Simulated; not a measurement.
A 6-atom cell of CaCl2 started from a crystallographic database, relaxed with r2SCAN, was run under altered settings. All numbers are computed, without spin polarisation but where a row says otherwise.

```
CELL_PARAMETERS angstrom
6.24700 0.00000 0.00000
0.00000 6.49208 0.00000
0.00000 0.00000 4.15322
ATOMIC_POSITIONS crystal
Ca 0.00000 0.00000 0.00000
Ca 0.50000 0.50000 0.50000
Cl 0.27218 0.33246 0.00000
Cl 0.72782 0.66754 0.00000
Cl 0.77218 0.16754 0.50000
Cl 0.22782 0.83246 0.50000
```

The base run's other keys:
```yaml
kpoints:
  mp_grid: { grid: [2, 2, 4] }
hamiltonian:
  xc: hse06
scf:
  occupations: { method: fixed }
  n_extra_bands: 5
```

It takes 13 iterations with 3285 plane waves at 420 eV and 12 k points, and leaves a mean stress of +0.47 GPa. The gap over this mesh is 7.034 eV. It ran on 4 threads of Arm Neoverse N1, with other jobs on the host.

Outcomes, with energy and stress as changes against the base:
```
                                  setting            outcome  ΔF (meV/atom)  Δ mean stress (GPa)  gap on the mesh (eV)  iterations  wall time
    PBE hybrid, exx coeff 0.2, unscreened          converged              –                  0.0                 7.329          12       33 s
PBE hybrid, exx coeff 0.35, omega 0.3 1/Å          converged              –                 -0.1                 7.249          12       35 s
    PBE hybrid, exx coeff 1.5, unscreened            refused              –                    –                     –           –     0.03 s
                       basis.ecutwfc: 300  converged, warned           +9.9                  0.0                 7.038          12       18 s
```
A dash marks a value that wasn't obtained or can't be compared. Stress is positive in compression. The base took 35 s. The base's mesh is coarse for a hybrid, so its own values aren't converged.

- PBE hybrid, exx coeff 0.2, unscreened. That is 20 % exact exchange, at all ranges, against HSE06's 25 % screened at 0.208 1/Å. The mean stress moves by 0.0 GPa and the gap on the mesh by +0.295 eV (to 7.329). Totals of different functionals aren't comparable.
- PBE hybrid, exx coeff 0.35, omega 0.3 1/Å. That is 35 % exact exchange, screened with ω = 0.3 1/Å, against HSE06's 25 % screened at 0.208 1/Å. The mean stress moves by -0.1 GPa and the gap on the mesh by +0.215 eV (to 7.249). Totals of different functionals aren't comparable.
- PBE hybrid, exx coeff 1.5, unscreened. The input is refused before any iteration. Error: invalid value for `hamiltonian.xc.exx.coeff`: must be finite and in (0, 1]; got 1.5
- basis.ecutwfc: 300. 1977 plane waves in place of 3285. The free energy moves by +9.9 meV an atom, the mean stress by 0.0 GPa and the gap on the mesh by +0.004 eV (to 7.038). The basis is too small: these are errors of the cutoff. Warned: cutoff below recommended.

The program warns that its thresholds are loose for a hybrid's stress.

The meshes of the hybrids are coarse, so their gaps aren't converged to the digits shown.
